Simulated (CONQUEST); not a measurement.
NbRh under changes of volume

One of the cells (15.383 Å³/atom); the others are scaled copies at fixed shape and fractional positions:

```
Rh Nb
1.0
     2.84200    0.00000    0.00000
     0.00000    2.84200    0.00000
     0.00000    0.00000    3.80900
Rh Nb
1 1
Direct
  0.50000 0.50000 0.50000
  0.00000 0.00000 0.00000
```

| Quantity | Value |
| --- | --- |
| Program | CONQUEST 1.3 |
| Functional | PBE |
| Potentials or basis | PseudoDojo NC PBE, SZ, grid of 32 × 32 × 36 points |
| k mesh | 9 × 9 × 7 |
| Occupations | fermi-dirac, width 0.05 eV |
| Spin | no spin polarisation |

| volume (Å³/atom) | energy over the lowest point (meV/atom) | pressure (GPa) |
| --- | --- | --- |
| 14.460 | 197.78 | 35.8 |
| 14.767 | 136.04 | 29.0 |
| 15.075 | 86.91 | 22.2 |
| 15.383 | ? | ? |
| 15.690 | 24.34 | 10.8 |
| 15.998 | 8.23 | 6.4 |
| 16.306 | 0.00 | 2.2 |

Problem. What does the run at 15.383 Å³/atom give?

Solution. Energy over the lowest point 50.30 meV/atom; pressure 16.5 GPa.

Worked out: A Birch-Murnaghan fit of order 3 (a polynomial in V^(-2/3)) to the other rows has its minimum at 16.47 Å³/atom, just outside them, with B0 = V·E''(V) = 199 GPa and B' = 5.1 at fixed shape and positions, which overstates the stiffness. It gives 50.37 meV/atom at 15.383 Å³/atom, against the run's 50.30, and -dE/dV = 16.2 GPa, against 16.5.

Energies are extrapolated to zero smearing.

Caveats: the atomic basis is small; the basis of atomic orbitals isn't converged, which shifts pressures, moduli and gaps.

Timing: 7 timed runs behind this (PBE equation of state) took 24 to 28 s of wall time each (median 25 s), on one thread of Intel Xeon 6975P-C (Granite Rapids). Launch command: `OMP_NUM_THREADS=1 Conquest`. The hosts were shared with other jobs.
